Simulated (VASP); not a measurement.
# NbH2 (Fm-3m) in VASP: reference runs

How does NbH2 come out in PBE? The cell is run as given and disturbed.

Program: VASP 6.6.1. These are calculated values, not measurements. Logs are shortened: lines on timing, memory, paths and dates and some standing lists are left out, and cuts for length are marked.

**1. The structure**

The structure is cubic, space group Fm-3m (No. 225). The conventional cell has a = 4.563 Å, b = 4.563 Å, c = 4.563 Å, α = 90.00°, β = 90.00°, γ = 90.00°. Nb (site symmetry m-3m) has 8 H at 1.98 Å as nearest neighbours. H (site symmetry -43m) is surrounded by 4 Nb at 1.98 Å.

**2. Single point, PBE**

The input, INCAR:

```
  ALGO = Normal
  EDIFF = 1E-7
  ENCUT = 520
  GGA = PE
  ISIF = 2
  ISMEAR = -1
  LASPH = True
  LCHARG = False
  LREAL = False
  LWAVE = False
  NBANDS = 14
  NELM = 60
  PREC = Accurate
  SIGMA = 0.05
```

The input, KPOINTS:

```
k-points
0
Gamma
  10 10 10
```

The input, POSCAR:

```
NbH2
1.0
    0.0000000000      2.2815000000      2.2815000000
    2.2815000000      0.0000000000      2.2815000000
    2.2815000000      2.2815000000      0.0000000000
Nb H
1 2
Direct
    0.0000000000      0.0000000000      0.0000000000
    0.7500000000      0.7500000000      0.7500000000
    0.2500000000      0.2500000000      0.2500000000
```

Potentials or basis: VASP PAW PBE potentials, release 64 (Nb_sv, H).

Started as:

```console
$ cat potpaw_PBE.64/Nb_sv/POTCAR potpaw_PBE.64/H/POTCAR > POTCAR
$ mpirun -np 1 vasp_std > vasp.out
```

OUTCAR:

```text
EDIFF = 1E-7
   ENCUT = 520
   GGA = PE
   ISIF = 2
   ISMEAR = -1
   LASPH = True
   LREAL = False
   NELM = 60
   PREC = Accurate

 ion  position               nearest neighbor table
   1  0.000  0.000  0.000-
   2  0.750  0.750  0.750-
   3  0.250  0.250  0.250-

  LATTYP: Found a face centered cubic cell.
 ALAT       =     4.5630000000

  Lattice vectors:

 A1 = (   0.0000000000,   2.2815000000,   2.2815000000)
 A2 = (   2.2815000000,   0.0000000000,   2.2815000000)
 A3 = (   2.2815000000,   2.2815000000,   0.0000000000)

Analysis of symmetry for initial positions (statically):
=====================================================================
 Subroutine PRICEL returns:
 Original cell was already a primitive cell.

 Routine SETGRP: Setting up the symmetry group for a
 face centered cubic supercell.

 Subroutine GETGRP returns: Found 48 space group operations
 (whereof 48 operations were pure point group operations)
 out of a pool of 48 trial point group operations.

The static configuration has the point symmetry O_h .

Analysis of symmetry for dynamics (positions and initial velocities):
=====================================================================
 Subroutine PRICEL returns:
 Original cell was already a primitive cell.

 Routine SETGRP: Setting up the symmetry group for a
 face centered cubic supercell.

 Subroutine GETGRP returns: Found 48 space group operations
 (whereof 48 operations were pure point group operations)
 out of a pool of 48 trial point group operations.

The dynamic configuration has the point symmetry O_h .

 Subroutine INISYM returns: Found 48 space group operations
 (whereof 48 operations are pure point group operations),
 and found     1 'primitive' translations

----------------------------------------------------------------------------------------

                                     Primitive cell

  volume of cell :      23.7515

  direct lattice vectors                    reciprocal lattice vectors
     0.000000000  2.281500000  2.281500000    -0.219154065  0.219154065  0.219154065
     2.281500000  0.000000000  2.281500000     0.219154065 -0.219154065  0.219154065
     2.281500000  2.281500000  0.000000000     0.219154065  0.219154065 -0.219154065

  length of vectors
     3.226528243  3.226528243  3.226528243     0.379585976  0.379585976  0.379585976

[... 113 lines left out ...]
   TEBEG  =    0.0;   TEEND  =   0.0 temperature during run
   PSTRESS=    0.0 pullay stress
   NELECT =      15.0000    total number of electrons
   NUPDOWN=      -1.0000    fix difference up-down
   EMIN   =  10.00;   EMAX   =-10.00  energy-range for DOS
   EFERMI =   0.00;   METHOD = LEGACY
   ISMEAR =    -1;   SIGMA  =   0.05  broadening in eV -4-tet -1-fermi 0-gaus
   EFERMI_NEDOS =   21; number of points for ismear=-14 and -15
   IALGO  =     38    algorithm
   IMIX   =      4    mixing-type and parameters
     AMIX     =   0.40;   BMIX     =  1.00
     AMIX_MAG =   1.60;   BMIX_MAG =  1.00
  volume/ion in A,a.u.               =       7.92        53.43
  Fermi-wavevector in a.u.,A,eV,Ry     =   1.404564  2.654241 26.841563  1.972799
  Thomas-Fermi vector in A             =   2.527113
   LORBIT       =      0    0 simple, 1 ext, 2 COOP (PROOUT), +10 PAW based schemes
   GGA     = PE    functional components
   LHFCALC =     F    Hartree Fock is set to
   AEXX    =    0.0000 exact exchange contribution
   IVDW    =     0    specifies the selected vdW correction
   LEPSILON=     F    determine dielectric tensor
   LRPA    =     F    only Hartree local field effects (RPA)
 non-spin polarized calculation
  energy-cutoff  :      520.00
  volume of cell :       23.75
 maximum number of plane-waves:       652
   NGX = 11   NGY = 11   NGZ = 11

 number of electron      15.0000000 magnetization

 Free energy of the ion-electron system (eV)
  ---------------------------------------------------
  ext. energy  EPLUGINS =         0.00000000
  ---------------------------------------------------
  free energy    TOTEN  =       -17.73383833 eV

  energy without entropy =      -17.72854246  energy(sigma->0) =      -17.73119039

 E-fermi :   9.9517     XC(G=0): -12.0202

 val. band max:        9.9299259176   @ k =  -0.2000   0.2000   0.0000
 cond. band min:      10.0981235253   @ k =  -0.2000   0.2000   0.0000
 fundamental gap:      0.1681976077
 Fermi energy:         9.9517405275

 k-point     1 :       0.0000    0.0000    0.0000
  band No.  band energies     occupation
      1     -45.4684      2.00000
      2     -21.2381      2.00000
      3     -21.2381      2.00000
      4     -21.2381      2.00000
      5      -0.7337      2.00000
      6       8.6286      2.00000
      7       8.6286      2.00000
      8       8.6286      2.00000
      9       8.7403      2.00000
     10      11.2238      0.00000
     11      11.2238      0.00000
     12      22.1561      0.00000
     13      23.3380      0.00000
     14      23.3380      0.00000
[... 649 lines left out ...]
      1     -45.3816      2.00000
      2     -21.7340      2.00000
      3     -21.5161      2.00000
      4     -21.3467      2.00000
      5       2.5035      2.00000
      6       3.6667      2.00000
      7       7.8506      2.00000
      8      10.2338      0.00707
      9      10.7704      0.00000
     10      13.3646      0.00000
     11      16.8072      0.00000
     12      17.7770      0.00000
     13      19.0929      0.00000
     14      21.9851      0.00000

 [... further k-points ...]

------------------------ aborting loop because EDIFF is reached ----------------------------------------

  FORCE on cell =-STRESS in cart. coord.  units (eV):
  Direction    XX          YY          ZZ          XY          YZ          ZX
  --------------------------------------------------------------------------------------
  -------------------------------------------------------------------------------------
  Total       -0.1288035     -0.1288035     -0.1288035      0.0000000      0.0000000      0.0000000
  in kB       -8.6885377     -8.6885377     -8.6885377      0.0000000      0.0000000      0.0000000
  external PRESSURE =      -8.6885377 kB  Pullay stress =       0.0000000 kB

 VOLUME and BASIS-vectors are now :
 -----------------------------------------------------------------------------
  energy-cutoff  :      520.00
  volume of cell :       23.75
      direct lattice vectors                 reciprocal lattice vectors
     0.000000000  2.281500000  2.281500000    -0.219154065  0.219154065  0.219154065
     2.281500000  0.000000000  2.281500000     0.219154065 -0.219154065  0.219154065
     2.281500000  2.281500000  0.000000000     0.219154065  0.219154065 -0.219154065

 POSITION                                       TOTAL-FORCE (eV/Angst)
 -----------------------------------------------------------------------------------
      0.00000      0.00000      0.00000         0.000000     -0.000000     -0.000000
      3.42225      3.42225      3.42225        -0.000000      0.000000      0.000000
      1.14075      1.14075      1.14075        -0.000000     -0.000000     -0.000000
 -----------------------------------------------------------------------------------
    total drift:                               -0.000000      0.000000      0.000000

  FREE ENERGIE OF THE ION-ELECTRON SYSTEM (eV)
  ---------------------------------------------------
  free  energy   TOTEN  =       -17.7338383259 eV

  energy  without entropy=      -17.7285424562  energy(sigma->0) =      -17.73119039
```

It took 38 s on 1 thread of AMD EPYC 7R43 (Zen 3), shared host; peak memory 0.11 GiB.

What came out:

```
Free energy            : -17.7338 eV
Pressure               : -0.9 GPa
Band gap on the k mesh : none (metal or under the smearing width)
```

Levels at points of the mesh, in eV from the Fermi level:
| k point | band 6 | band 7 | band 8 | band 9 | band 10 | band 11 |
| --- | --- | --- | --- | --- | --- | --- |
| (0.00, 0.00, 0.00) | -1.32 | -1.32 | -1.32 | -1.21 | 1.27 | 1.27 |
| (0.50, 0.00, 0.00) | -4.98 | -1.18 | -1.18 | 2.64 | 2.64 | 5.09 |
| (0.50, 0.50, 0.00) | -5.06 | -4.30 | 2.80 | 2.88 | 2.88 | 7.15 |

**3. Single point, PBE (atoms moved at random, drawn with an rms of 0.05 Å)**

The input, INCAR:

```
SYSTEM = NbH2
ALGO = Normal
EDIFF = 1E-7
ENCUT = 520
GGA = PE
ISIF = 2
ISMEAR = -1
LASPH = .True.
LCHARG = .False.
LREAL = .False.
LWAVE = .False.
NBANDS = 14
NELM = 80
PREC = Accurate
SIGMA = 0.05
```

The input, KPOINTS:

```
k-points
0
Gamma
  10 10 10
  0 0 0
```

The input, POSCAR:

```
NbH2
1.0
    0.0000000000      2.2815000000      2.2815000000
    2.2815000000      0.0000000000      2.2815000000
    2.2815000000      2.2815000000      0.0000000000
Nb H
1 2
Direct
    0.0167670000     -0.0073290000      0.0033760000
    0.7573930000      0.7398350000      0.7494910000
    0.2446520000      0.2526080000      0.2453520000
```

Potentials or basis: VASP PAW PBE potentials, release 64 (Nb_sv, H).

Started as:

```console
$ cat potpaw_PBE.64/Nb_sv/POTCAR potpaw_PBE.64/H/POTCAR > POTCAR
$ mpirun -np 1 vasp_std > vasp.out
```

OUTCAR:

```text
SYSTEM = NbH2
   EDIFF = 1E-7
   ENCUT = 520
   GGA = PE
   ISIF = 2
   ISMEAR = -1
   LASPH = .True.
   LREAL = .False.
   NELM = 80
   PREC = Accurate

 ion  position               nearest neighbor table
   1  0.017  0.993  0.003-   3 1.92   3 1.95   2 1.95   2 1.97
   2  0.757  0.740  0.749-   1 1.95   1 1.97
   3  0.245  0.253  0.245-   1 1.92   1 1.95

  LATTYP: Found a face centered cubic cell.
 ALAT       =     4.5630000000

  Lattice vectors:

 A1 = (   0.0000000000,   2.2815000000,   2.2815000000)
 A2 = (   2.2815000000,   0.0000000000,   2.2815000000)
 A3 = (   2.2815000000,   2.2815000000,   0.0000000000)

Analysis of symmetry for initial positions (statically):
=====================================================================
 Subroutine PRICEL returns:
 Original cell was already a primitive cell.

 Routine SETGRP: Setting up the symmetry group for a
 face centered cubic supercell.

 Subroutine GETGRP returns: Found  1 space group operations
 (whereof  1 operations were pure point group operations)
 out of a pool of 48 trial point group operations.

The static configuration has the point symmetry C_1 .

Analysis of symmetry for dynamics (positions and initial velocities):
=====================================================================
 Subroutine PRICEL returns:
 Original cell was already a primitive cell.

 Routine SETGRP: Setting up the symmetry group for a
 face centered cubic supercell.

 Subroutine GETGRP returns: Found  1 space group operations
 (whereof  1 operations were pure point group operations)
 out of a pool of 48 trial point group operations.

The dynamic configuration has the point symmetry C_1 .

 Subroutine INISYM returns: Found  1 space group operations
 (whereof  1 operations are pure point group operations),
 and found     1 'primitive' translations

----------------------------------------------------------------------------------------

                                     Primitive cell

  volume of cell :      23.7515

  direct lattice vectors                    reciprocal lattice vectors
[... 150 lines left out ...]
   NGX = 11   NGY = 11   NGZ = 11

 number of electron      15.0000000 magnetization

 Free energy of the ion-electron system (eV)
  ---------------------------------------------------
  ext. energy  EPLUGINS =         0.00000000
  ---------------------------------------------------
  free energy    TOTEN  =       -17.71814320 eV

  energy without entropy =      -17.71285921  energy(sigma->0) =      -17.71550120

 E-fermi :   9.9464     XC(G=0): -12.0191

 val. band max:        9.9423516637   @ k =  -0.2000  -0.4000  -0.2000
 cond. band min:      10.0884766588   @ k =   0.0000  -0.2000   0.2000
 fundamental gap:      0.1461249951
 Fermi energy:         9.9463803667

 k-point     1 :       0.0000    0.0000    0.0000
  band No.  band energies     occupation
      1     -45.4691      2.00000
      2     -21.2432      2.00000
      3     -21.2392      2.00000
      4     -21.2355      2.00000
      5      -0.7323      2.00000
      6       8.1941      2.00000
      7       8.6161      2.00000
      8       8.6394      2.00000
      9       9.1945      2.00000
     10      11.2195      0.00000
     11      11.2216      0.00000
     12      22.0971      0.00000
     13      23.2948      0.00000
     14      23.3899      0.00000
[... 649 lines left out ...]
      1     -45.4174      2.00000
      2     -21.6255      2.00000
      3     -21.3161      2.00000
      4     -21.3080      2.00000
      5       1.0394      2.00000
      6       4.5414      2.00000
      7       8.9358      2.00000
      8       9.2576      2.00000
      9      10.7110      0.00000
     10      11.7772      0.00000
     11      14.8893      0.00000
     12      18.4731      0.00000
     13      21.6115      0.00000
     14      24.0544      0.00000

 [... further k-points ...]

------------------------ aborting loop because EDIFF is reached ----------------------------------------

  FORCE on cell =-STRESS in cart. coord.  units (eV):
  Direction    XX          YY          ZZ          XY          YZ          ZX
  --------------------------------------------------------------------------------------
  -------------------------------------------------------------------------------------
  Total       -0.0762034     -0.1137692     -0.0858844      0.0010997     -0.0653505      0.1901234
  in kB       -5.1403592     -7.6743890     -5.7933991      0.0741815     -4.4082678     12.8249216
  external PRESSURE =      -6.2027158 kB  Pullay stress =       0.0000000 kB

 VOLUME and BASIS-vectors are now :
 -----------------------------------------------------------------------------
  energy-cutoff  :      520.00
  volume of cell :       23.75
      direct lattice vectors                 reciprocal lattice vectors
     0.000000000  2.281500000  2.281500000    -0.219154065  0.219154065  0.219154065
     2.281500000  0.000000000  2.281500000     0.219154065 -0.219154065  0.219154065
     2.281500000  2.281500000  0.000000000     0.219154065  0.219154065 -0.219154065

 POSITION                                       TOTAL-FORCE (eV/Angst)
 -----------------------------------------------------------------------------------
      2.27248      0.04596      2.30303        -0.062796     -0.395903     -0.217473
      3.39790      3.43796      3.41593         0.067087      0.081098      0.107605
      1.13610      1.11794      1.13450        -0.004290      0.314804      0.109868
 -----------------------------------------------------------------------------------
    total drift:                               -0.000001      0.000022      0.000007

  FREE ENERGIE OF THE ION-ELECTRON SYSTEM (eV)
  ---------------------------------------------------
  free  energy   TOTEN  =       -17.7181432021 eV

  energy  without entropy=      -17.7128592052  energy(sigma->0) =      -17.71550120
```

OSZICAR:

```text
N       E                     dE             d eps       ncg     rms          rms(c)
DAV:   1     0.119410527188E+03    0.11941E+03   -0.78174E+03 14120   0.105E+03
DAV:   2    -0.139381694946E+02   -0.13335E+03   -0.12629E+03 16386   0.374E+02
DAV:   3    -0.188710086372E+02   -0.49328E+01   -0.47003E+01 21006   0.622E+01
DAV:   4    -0.191397035209E+02   -0.26869E+00   -0.26808E+00 18402   0.133E+01
DAV:   5    -0.191456716493E+02   -0.59681E-02   -0.59668E-02 20444   0.186E+00    0.927E+00
DAV:   6    -0.178700364150E+02    0.12756E+01   -0.14057E+00 22128   0.138E+01    0.287E+00
DAV:   7    -0.177197750867E+02    0.15026E+00   -0.35889E-01 23530   0.578E+00    0.788E-01
DAV:   8    -0.177178822613E+02    0.18928E-02   -0.30394E-02 18986   0.207E+00    0.281E-01
DAV:   9    -0.177182319317E+02   -0.34967E-03   -0.31655E-03 22412   0.543E-01    0.815E-02
DAV:  10    -0.177181437768E+02    0.88155E-04   -0.22933E-04 14822   0.132E-01    0.150E-02
DAV:  11    -0.177181445559E+02   -0.77910E-06   -0.15757E-05 19978   0.302E-02    0.668E-03
DAV:  12    -0.177181431409E+02    0.14150E-05   -0.10031E-06 20620   0.121E-02    0.317E-03
DAV:  13    -0.177181432425E+02   -0.10168E-06   -0.16997E-07 13918   0.546E-03    0.565E-04
DAV:  14    -0.177181432021E+02    0.40433E-07   -0.95014E-09  7506   0.986E-04
   1 F= -.17718143E+02 E0= -.17715501E+02  d E =-.528400E-02
```

Run time: 4 min. Hardware: 1 thread of AMD EPYC 7R43 (Zen 3), shared host; peak memory 0.23 GiB.

Results:

| Property | Result |
| --- | --- |
| Free energy | -17.7181 eV |
| Pressure | -0.6 GPa |
| Largest force | 0.456 eV/Å |
| Band gap on the k mesh | none (metal or under the smearing width) |

Forces in eV/Å, atoms in the order of the input:
```
Nb  -0.063 -0.396 -0.217
H    0.067  0.081  0.108
H   -0.004  0.315  0.110
```

Stress tensor (GPa, compression positive):
```
-0.51  0.01  1.28
 0.01 -0.77 -0.44
 1.28 -0.44 -0.58
```
